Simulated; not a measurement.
# Co: symmetry broken, then relaxed

The task, for Co: disturb the structure and relax it again.

Computed with an electronic-structure code (DFT PBEsol, scalar-relativistic, plane waves, PAW, unless a step's input says otherwise).

3 further runs of the same task are left out: 1 that didn't finish, 2 set aside as unsound or not needed.

## (1) The structure to begin with

Symmetry: P6_3/mmc, No. 194, hexagonal system. Conventional cell: a = 2.456 Å, b = 2.456 Å, c = 3.969 Å, α = 90.00°, β = 90.00°, γ = 120.00°. Co (site symmetry -6m2) is surrounded by 12 Co at 2.44 to 2.46 Å.

As a file:

```
Co
1.0
     2.45642    0.00000    0.00000
    -1.22821    2.12732    0.00000
     0.00000    0.00000    3.96947
Co
2
Direct
  0.66667 0.33333 0.25001
  0.33333 0.66667 0.74999
```

It goes back to an entry of the Materials Project.

This cell was relaxed beforehand with the same method: volume 10.37 Å³/atom, gap on the mesh none (metal), site moments up to 1.6 μB.

## (2) The reference cell

The reference gives a free energy of -10185.9958 eV, pressure 0.05 GPa, largest force 0.000 eV/Å and gap on the mesh none (metal). It was computed beforehand with the settings of the runs below.

## (3) The disturbance

All atoms moved at random, sigma 0.4 Å a component. Displacements in the unstrained cell, with the mean shift removed:

| atom | ux (Å) | uy (Å) | uz (Å) |
| --- | --- | --- | --- |
| Co1 | 0.066 | -0.467 | 0.303 |
| Co2 | -0.066 | 0.467 | -0.303 |

## (4) The disturbed cell, one point

input.yaml reads:

```yaml
crystal:
  lattice:
    - [2.4564188806, 0.0, 0.0]
    - [-1.2282094403, 2.127321153, 0.0]
    - [0.0, 0.0, 3.9694710771]
  atoms:
    - { symbol: Co, position: [0.5835116137, 0.1136405786, 0.32624731], spin: 1.8 }
    - { symbol: Co, position: [0.4164883863, 0.8863594214, 0.67375269], spin: 1.8 }
basis:
  ecutwfc: 420
kpoints:
  mp_grid: { grid: [18, 18, 8] }
hamiltonian:
  xc: pbesol
scf:
  occupations: { method: gaussian, width: 0.15 }
output:
  forces: true
  stress: true
  eigenvalues: true
  populations: true
  write_density: true
  write_potential: true
  elf: true
  volumetric_format: npy
magnetization:
  spin_polarized: true
```

The run is started by

```
dft run input.yaml --threads 2 --pin off --max-ram 5120MiB --backend cpu --events-out ev --progress --plain --runs-dir out
```

The session goes on with these runs: relaxation of the disturbed structure.

What does the calculation give? Wanted: end of the relaxation, from the reference; final space group; volume change.

As calculated:

```
                                 quantity                                            value
                  cost of the disturbance                                  4199.3 meV/atom
end of the relaxation, from the reference                                    -0.0 meV/atom
                        final space group  P6_3/mmc (tolerance 0.05 Å; reference P6_3/mmc)
                            volume change                                          +0.03 %
```

In words: It comes back to the reference (within 1.5 meV/atom), so the structure resists this disturbance. Where forces pass 15 eV/Å atoms stand far too close, the PAW spheres overlap strongly and those numbers are rough. A measured lattice constant a of Co is 2.5071 Å (293.15 K; a printed reference work, data compilation); the calculated 2.456 Å misses it by -2.0 %. That is the cell relaxed with PBEsol.

**Sources of the measured values.**

From a printed reference work, data compilation, for a bulk crystal of Co at 293.15 K: lattice constant a 2.5071 Å.

Wall-clock times with 2 atoms in the input, where recorded: PBEsol single point, 75 s; PBEsol cell relaxation, 9.9 min. They ran on 2 threads of Arm Neoverse V2. The times give a sense of scale, and aren't a controlled comparison. The hosts were shared, and the program was a development build.
